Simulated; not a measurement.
## Yb4Mg3H14 — ²⁵Mg NMR of the central transition

Cell: a computed structure from the Materials Project (it need not be an observed phase).

Space group P-62m (No. 189); a = 6.2001, c = 6.7802 Å, γ = 120.00°.

| site | Wyckoff | site symmetry | x | y | z |
| --- | --- | --- | --- | --- | --- |
| Yb1 | 2e | 3.m | 0.0000 | 0.0000 | 0.7325 |
| Yb3 | 2d | -6.. | 0.6667 | 0.3333 | 0.5000 |
| Mg | 3f | m2m | 0.4410 | 0.4410 | 0.0000 |
| H8 | 6i | ..m | 0.3861 | 0.3861 | 0.7211 |
| H14 | 3g | m2m | 0.7369 | 0.7369 | 0.5000 |
| H17 | 3f | m2m | 0.7699 | 0.7699 | 0.0000 |
| H20 | 2c | -6.. | 0.6667 | 0.3333 | 0.0000 |

One atom of each set is listed.

Level of theory: DFT, PBE, plane waves and PAW, scalar-relativistic, 420 eV cutoff, Γ-centred 5×5×4 k-points, Fermi–Dirac smearing 0.02 eV.

²⁵Mg has I = 5/2 and Q = 199.4 mb (Pyykkö 2018); at 7.05 T its Larmor frequency is ν₀ = 18.4 MHz. Only the quadrupole interaction is simulated: positions count from each site's isotropic chemical shift, and shift anisotropy, dipolar and J coupling are left out.

Question: What does the ²⁵Mg spectrum (static powder) show for each site?

Answer: 

```json
{"site": "Mg", "first shell": "7 H at 1.83–2.37 Å", "C_Q (MHz)": "7.69", "η": "0.38", "P_Q (MHz)": "7.88", "δ_QIS (ppm)": "-1101", "breadth (kHz)": "135"}
```

δ_QIS = −(ν_Q²/30ν₀²)[I(I+1) − 3/4](1 + η²/3) × 10⁶ ppm with ν_Q = 3|C_Q|/[2I(2I−1)]; it falls as 1/B₀² in ppm, and the breadth as 1/B₀ in kHz.

The largest force is 0.3 eV/Å, so the atoms aren't at the calculated equilibrium and relaxing them would move these values.

Hardware: 1 thread of Arm Neoverse V2 (aarch64; 8 cores open to the job, memory cap 2.5 GiB, no GPU), a shared host with a load of 0.4 a core. Wall time 43 s, CPU time 43 s, peak memory 0.59 GiB.
